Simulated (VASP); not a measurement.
# GaP (P6_3mc) in VASP: notebook, part 2 of 3

VASP 6.6.1. Earlier steps stand in the parts before.

**3. Band structure, PBEsol, spin-orbit coupling, no magnetisation**

Input file POSCAR:

```
GaP
1.0
    3.8417188846      0.0000000000      0.0000000000
   -1.9208594423      3.3270261483      0.0000000000
    0.0000000000      0.0000000000      6.3329327300
Ga P
2 2
Direct
    0.3333333333      0.6666666667      0.0000544900
    0.6666666667      0.3333333333      0.5000544900
    0.3333333333      0.6666666667      0.3739455100
    0.6666666667      0.3333333333      0.8739455100
```

Input file INCAR.step1:

```
PREC = Accurate
ENCUT = 520
EDIFF = 1E-6
ISMEAR = -1
SIGMA = 0.05
LREAL = F
LASPH = T
NELM = 60
ALGO = Normal
ISIF = 2
LWAVE = F
LCHARG = T
MAGMOM = 0 0 0 0 0 0 0 0 0 0 0 0
LORBIT = 11
LSORBIT = T
GGA_COMPAT = F
GGA = PS
```

Input file KPOINTS.step1:

```
regular mesh
0
Gamma
  6 6 3
```

Input file INCAR.step2:

```
PREC = Accurate
ENCUT = 520
EDIFF = 1E-6
ISMEAR = 0
SIGMA = 0.05
LREAL = F
LASPH = T
NELM = 60
ALGO = Normal
ISIF = 2
LWAVE = F
LCHARG = F
MAGMOM = 0 0 0 0 0 0 0 0 0 0 0 0
LORBIT = 11
LSORBIT = T
GGA_COMPAT = F
GGA = PS
ICHARG = 11
```

Input file KPOINTS.step2:

```
path GMKGALHA,LM,KH
10
line-mode
reciprocal
 0.0000000000  0.0000000000  0.0000000000  G
 0.5000000000  0.0000000000  0.0000000000  M

 0.5000000000  0.0000000000  0.0000000000  M
 0.3333333333  0.3333333333  0.0000000000  K

 0.3333333333  0.3333333333  0.0000000000  K
 0.0000000000  0.0000000000  0.0000000000  G

 0.0000000000  0.0000000000  0.0000000000  G
 0.0000000000  0.0000000000  0.5000000000  A

 0.0000000000  0.0000000000  0.5000000000  A
 0.5000000000  0.0000000000  0.5000000000  L

 0.5000000000  0.0000000000  0.5000000000  L
 0.3333333333  0.3333333333  0.5000000000  H

 0.3333333333  0.3333333333  0.5000000000  H
 0.0000000000  0.0000000000  0.5000000000  A

 0.5000000000  0.0000000000  0.5000000000  L
 0.5000000000  0.0000000000  0.0000000000  M

 0.3333333333  0.3333333333  0.0000000000  K
 0.3333333333  0.3333333333  0.5000000000  H
```

Potentials or basis: VASP PAW PBE potentials, release 64 (Ga_d, P).

On the command line:

```sh
> cat potpaw_PBE.64/Ga_d/POTCAR potpaw_PBE.64/P/POTCAR > POTCAR
> cp INCAR.step1 INCAR
> cp KPOINTS.step1 KPOINTS
> mpirun -np 1 vasp_ncl > vasp.out
> cp INCAR.step2 INCAR
> cp KPOINTS.step2 KPOINTS
> mpirun -np 1 vasp_ncl > vasp.out
```

OUTCAR:

```text
PREC = Accurate
   ENCUT = 520
   EDIFF = 1E-6
   ISMEAR = 0
   LREAL = F
   LASPH = T
   NELM = 60
   ISIF = 2
   LORBIT = 11
   LSORBIT = T
   GGA = PS
   ICHARG = 11

 ion  position               nearest neighbor table
   1  0.333  0.667  0.000-   4 2.36   4 2.36   4 2.36   3 2.37
   2  0.667  0.333  0.500-   3 2.36   3 2.36   3 2.36   4 2.37
   3  0.333  0.667  0.374-   2 2.36   2 2.36   2 2.36   1 2.37
   4  0.667  0.333  0.874-   1 2.36   1 2.36   1 2.36   2 2.37

  LATTYP: Found a hexagonal cell.
 ALAT       =     3.8417188846
 C/A-ratio  =     1.6484633364

  Lattice vectors:

 A1 = (   3.8417188846,   0.0000000000,   0.0000000000)
 A2 = (  -1.9208594423,   3.3270261483,   0.0000000000)
 A3 = (   0.0000000000,   0.0000000000,   6.3329327300)

Analysis of symmetry for initial positions (statically):
=====================================================================
 Subroutine PRICEL returns:
 Original cell was already a primitive cell.

 Routine SETGRP: Setting up the symmetry group for a
 hexagonal supercell.

 Subroutine GETGRP returns: Found 12 space group operations
 (whereof  6 operations were pure point group operations)
 out of a pool of 24 trial point group operations.

The static configuration has the point symmetry C_3v.
 The point group associated with its full space group is C_6v.

Analysis of symmetry for dynamics (positions and initial velocities):
=====================================================================
 Subroutine PRICEL returns:
 Original cell was already a primitive cell.

 Routine SETGRP: Setting up the symmetry group for a
 hexagonal supercell.

 Subroutine GETGRP returns: Found 12 space group operations
 (whereof  6 operations were pure point group operations)
 out of a pool of 24 trial point group operations.
[... 2098 lines left out ...]
     -0.00000      2.21802      0.00035        -0.000000      0.000000      0.204495
      1.92086      1.10901      3.16681         0.000000     -0.000000      0.204495
     -0.00000      2.21802      2.36817         0.000000     -0.000000     -0.204495
      1.92086      1.10901      5.53464         0.000000     -0.000000     -0.204495
 -----------------------------------------------------------------------------------
    total drift:                               -0.000000      0.000000     -0.081190

  FREE ENERGIE OF THE ION-ELECTRON SYSTEM (eV)
  ---------------------------------------------------
  free  energy   TOTEN  =       -18.3886594927 eV

  energy  without entropy=      -18.3886594927  energy(sigma->0) =      -18.38865949

 Spin-Orbit-Coupling matrix elements

 Ion:    1  E_soc:     -0.0118333
 l=   1
     0.0000000    -0.0011053    -0.0011311
    -0.0011053     0.0000000    -0.0011053
    -0.0011311    -0.0011053     0.0000000
 l=   2
     0.0000000    -0.0001700     0.0000000    -0.0001700    -0.0006941
    -0.0001700     0.0000000    -0.0005161    -0.0001686    -0.0001700
     0.0000000    -0.0005161     0.0000000    -0.0005161     0.0000000
    -0.0001700    -0.0001686    -0.0005161     0.0000000    -0.0001700
    -0.0006941    -0.0001700     0.0000000    -0.0001700     0.0000000
 l=   3
     0.0000000     0.0000000     0.0000000     0.0000000     0.0000000     0.0000000     0.0000000
     0.0000000     0.0000000     0.0000000     0.0000000     0.0000000     0.0000000     0.0000000
     0.0000000     0.0000000     0.0000000     0.0000000     0.0000000     0.0000000     0.0000000
     0.0000000     0.0000000     0.0000000     0.0000000     0.0000000     0.0000000     0.0000000
[... 49 lines left out ...]
 l=   2
     0.0000000     0.0000000     0.0000000     0.0000000     0.0000000
     0.0000000     0.0000000     0.0000000     0.0000000     0.0000000
     0.0000000     0.0000000     0.0000000     0.0000000     0.0000000
     0.0000000     0.0000000     0.0000000     0.0000000     0.0000000
     0.0000000     0.0000000     0.0000000     0.0000000     0.0000000
 l=   3
     0.0000000     0.0000000     0.0000000     0.0000000     0.0000000     0.0000000     0.0000000
     0.0000000     0.0000000     0.0000000     0.0000000     0.0000000     0.0000000     0.0000000
     0.0000000     0.0000000     0.0000000     0.0000000     0.0000000     0.0000000     0.0000000
     0.0000000     0.0000000     0.0000000     0.0000000     0.0000000     0.0000000     0.0000000
     0.0000000     0.0000000     0.0000000     0.0000000     0.0000000     0.0000000     0.0000000
     0.0000000     0.0000000     0.0000000     0.0000000     0.0000000     0.0000000     0.0000000
     0.0000000     0.0000000     0.0000000     0.0000000     0.0000000     0.0000000     0.0000000

 total charge

# of ion       s       p       d       tot
------------------------------------------
    1        0.833   0.845  10.024  11.701
    2        0.833   0.845  10.024  11.701
    3        0.995   1.578   0.000   2.573
    4        0.995   1.578   0.000   2.573
--------------------------------------------------
tot          3.656   4.845  20.047  28.548

 magnetization (x)

# of ion       s       p       d       tot
------------------------------------------
    1        0.000  -0.000  -0.000  -0.000
    2        0.000   0.000   0.000   0.000
    3       -0.000  -0.000   0.000  -0.000
    4        0.000   0.000   0.000   0.000
--------------------------------------------------
tot          0.000   0.000   0.000   0.000

 magnetization (y)

# of ion       s       p       d       tot
------------------------------------------
    1        0.000   0.000   0.000   0.000
    2        0.000   0.000   0.000   0.000
    3        0.000   0.000   0.000   0.000
    4        0.000   0.000   0.000   0.000
--------------------------------------------------
tot          0.000   0.000   0.000   0.000

 magnetization (z)

# of ion       s       p       d       tot
------------------------------------------
    1        0.000   0.000   0.000   0.000
    2        0.000   0.000   0.000   0.000
    3       -0.000   0.000   0.000   0.000
    4        0.000   0.000   0.000   0.000
--------------------------------------------------
tot          0.000   0.000   0.000   0.000
```

OSZICAR.step1:

```text
N       E                     dE             d eps       ncg     rms          rms(c)
DAV:   1     0.320049356730E+03    0.32005E+03   -0.16527E+04  1952   0.244E+03
DAV:   2     0.356270793399E+02   -0.28442E+03   -0.27617E+03  1936   0.615E+02
DAV:   3    -0.167256666669E+02   -0.52353E+02   -0.50850E+02  2156   0.184E+02
DAV:   4    -0.202754637283E+02   -0.35498E+01   -0.35277E+01  2348   0.472E+01
DAV:   5    -0.203790156995E+02   -0.10355E+00   -0.10340E+00  2648   0.806E+00    0.590E+00
DAV:   6    -0.198740198876E+02    0.50500E+00   -0.96516E-01  2684   0.168E+01    0.354E+00
DAV:   7    -0.198028828281E+02    0.71137E-01   -0.47653E-01  2320   0.455E+00    0.124E+00
DAV:   8    -0.198003712617E+02    0.25116E-02   -0.10884E-01  2492   0.510E+00    0.347E-01
DAV:   9    -0.197993309921E+02    0.10403E-02   -0.83546E-03  2512   0.172E+00    0.142E-01
DAV:  10    -0.197995889676E+02   -0.25798E-03   -0.25517E-03  2880   0.651E-01    0.583E-02
DAV:  11    -0.197996305751E+02   -0.41607E-04   -0.12860E-03  2548   0.588E-01    0.314E-02
DAV:  12    -0.197996495119E+02   -0.18937E-04   -0.12018E-04  1960   0.143E-01    0.880E-03
DAV:  13    -0.197996496120E+02   -0.10005E-06   -0.25026E-05  2824   0.373E-02    0.425E-03
DAV:  14    -0.197996499652E+02   -0.35326E-06   -0.34811E-06  1832   0.196E-02
   1 F= -.19799650E+02 E0= -.19799650E+02  d E =-.159246E-06  mag=     0.0000     0.0000     0.0000
```

Run time: 7.4 min. Hardware: 1 thread of Intel Xeon Platinum 8559C (Emerald Rapids), shared host; peak memory 0.62 GiB.

Caveat: the log is that of the step along the path at fixed density, whose energy, stress, charges and moments have no meaning.

(Continued in part 3 of 3.)
